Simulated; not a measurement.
The system is YbI2.

```
CELL_PARAMETERS angstrom
4.49570 0.00000 0.00000
-2.24785 3.89339 0.00000
0.00000 0.00000 7.69703
ATOMIC_POSITIONS crystal
Yb 0.00000 0.00000 0.00000
I 0.66667 0.33333 0.23088
I 0.33333 0.66667 0.76912
```

The cell comes from a database or a generator and needn't be the stable form of this composition.

Base run:

- Program: an electronic-structure code
- Functional: PBE
- Potentials or basis: built-in PAW
- Cutoff: 420 eV (not typed: the program's choice for these potentials)
- k mesh: 7 × 7 × 4
- Occupations: fermi-dirac, width 0.05 eV
- Spin: collinear spin, ferromagnetic start
- Starting moments: [1.0, 0.0, 0.0] μB

Its results: band gap on the k mesh 0.98 eV, indirect (least direct gap 1.01 eV); pressure 0.2 GPa; net moment 0.00 μB per cell; largest force 0.033 eV/Å.

Question: The run is repeated on the same cell with these changes: functional from PBE to PBEsol. What comes out?

Answer: Band gap on the k mesh 0.91 eV, indirect (least direct gap 0.94 eV); pressure -1.3 GPa; net moment 0.00 μB per cell; largest force 0.190 eV/Å.

PBEsol binds more tightly than PBE, so the same cell stands under less pressure.

Caveats: spin-orbit coupling is left out, which moves the levels of the heavy elements; this functional lacks dispersion, which binds the layers, so the pressure and a relaxed spacing across them are unreliable; without U or exact exchange the f levels are misplaced, which can shift volumes; the starting moments weren't kept; the PAW data sets come from PBE, with cores solved anew for the run's functional, which leaves a small shift of forces and pressure (some runs).

A k mesh can miss the band edges.

Wall time of the runs with 3 atoms in the input: PBE band structure, 30 s; PBEsol band structure, 38 s. They ran on 2 threads of Intel Xeon at 2.7 GHz. Launch command: `dft run input.yaml --threads 2 --pin off --max-ram 5632MiB --backend cpu --events-out ev --progress --plain --runs-dir out`. Each time covers all that its run computed. The hosts were shared, and the program was a development build.
